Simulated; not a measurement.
## InSe: stiffness from a series of strains

```xyz
4
Lattice="5.8679 -2.0550 0.0000 5.8679 2.0550 0.0000 -1.5994 0.0000 4.3237" Properties=species:S:1:pos:R:3 pbc="T T T"
In   10.3665    0.0000    0.0216
In   -0.2301    0.0000    4.3020
Se    6.7188    0.0000    2.7758
Se    3.4176    0.0000    1.5479
```

Atoms are numbered in the order listed.

The cell is COD entry 1540841, as deposited and not checked against the literature; nothing was relaxed.

No spin–orbit coupling, which matters for the heavy atoms here.

Method: DFT, PBEsol, all-electron LAPW, scalar-relativistic.

Sampling and basis: a Γ-centred 7×7×6 k mesh, Fermi–Dirac smearing of 0.02 eV, basis error target 0.5 meV/atom, no spin polarisation.

The strain is applied along the Cartesian axes of the cell as listed (γ is the engineering shear, twice εxy = εyz = εzx). Fractional coordinates are held (clamped ions).

σ is the change of stress from the unstrained cell, whose pressure is -0.14 GPa (positive in compression); in σ tension is positive, so slopes are stress–strain coefficients at that pressure.

Only quantities that a quadratic follows smoothly over the whole series are listed; rougher ones are left out.

```csv
γ,σxy (GPa),σyz (GPa)
-0.0300,-0.40,-0.61
-0.0200,-0.27,-0.40
0.0000,0.00,0.00
0.0100,0.15,0.19
0.0200,0.31,0.38
0.0300,0.48,0.56
```

Q: Fit the series and read off the stiffness at zero strain.

A: Least-squares fits y = p0 + p1 x + p2 x² to the rows give σxy (GPa): p1 = 14.6, p2 = 44; σyz (GPa): p1 = 19.5, p2 = -27.

Q: One run, at γ = -0.0100, is withheld. Predict its row.

A: The fits give -0.14, -0.20; the run gave -0.14, -0.20.

Timing: 7 timed runs behind this (inputs of 4 atoms) took 2.8 to 4.4 min of wall time each (median 3.7 min), on one thread of Arm Neoverse V2 or Intel Xeon Platinum 8488C (Sapphire Rapids). Launch command: `dft run input.yaml --threads 1 --pin off --max-ram 6144MiB --backend cpu --events-out ev --progress --plain --runs-dir out`. The hosts were shared, and the program was a development build.
